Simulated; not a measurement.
## CuO (Tenorite) under changes of volume

One of the cells (10.163 Å³/atom); the others are scaled copies at fixed shape and fractional positions:

```xyz
4
Lattice="2.3447 -1.7134 0.0000 2.3447 1.7134 0.0000 -0.8606 0.0000 5.0594" Properties=species:S:1:pos:R:3 pbc="T T T"
Cu    0.7420   -0.8457    2.5297
Cu    1.1723    0.8457    0.0000
O     1.6421    0.2841    3.8133
O     2.0724   -0.2841    1.2836
```

```yaml
Program: an electronic-structure code
Functional: LDA
Potentials_or_basis: all-electron LAPW, scalar-relativistic
Cutoff: 426 eV (chosen from the basis error)
Basis_error_allowed: 0.002 eV/atom
k_mesh: 10 × 10 × 5
Occupations: fermi-dirac, width 0.05 eV
Spin: no spin polarisation
```

| volume (Å³/atom) | energy over the lowest point (meV/atom) | pressure (GPa) | largest force (eV/Å) |
| --- | --- | --- | --- |
| 9.553 | 0.00 | 2.3 | 0.872 |
| 9.756 | 0.01 | -2.1 | 0.811 |
| 9.959 | 5.24 | -6.0 | 0.797 |
| 10.163 | 15.09 | -9.4 | 0.792 |
| 10.366 | 29.06 | -12.5 | 0.793 |
| 10.569 | 46.67 | -15.2 | 0.799 |
| 10.772 | ? | ? | ? |

Question: What does the run at 10.772 Å³/atom give?

Answer: Energy over the lowest point 67.51 meV/atom; pressure -17.6 GPa; largest force 0.809 eV/Å.

Worked out: A Birch-Murnaghan fit of order 3 (a polynomial in V^(-2/3)) to the other rows has its minimum at 9.65 Å³/atom with B0 = V·E''(V) = 206 GPa and B' = 4.5 at fixed shape and positions, which overstates the stiffness. It gives 67.55 meV/atom at 10.772 Å³/atom, against the run's 67.51, and -dE/dV = -17.7 GPa, against -17.6.

Energies are extrapolated to zero smearing.

Caveats: the run has no spin polarisation.

Time and hardware: 7 timed runs behind this (LDA single point; inputs of 4 atoms) took 81 s to 2 min of wall time each (median 1.7 min), on 2 threads of AMD EPYC 7R43 (Zen 3). Launch command: `dft run input.yaml --threads 2 --pin off --max-ram 6144MiB --backend cpu --events-out ev --progress --plain --runs-dir out`. The hosts were shared, and the program was a development build.
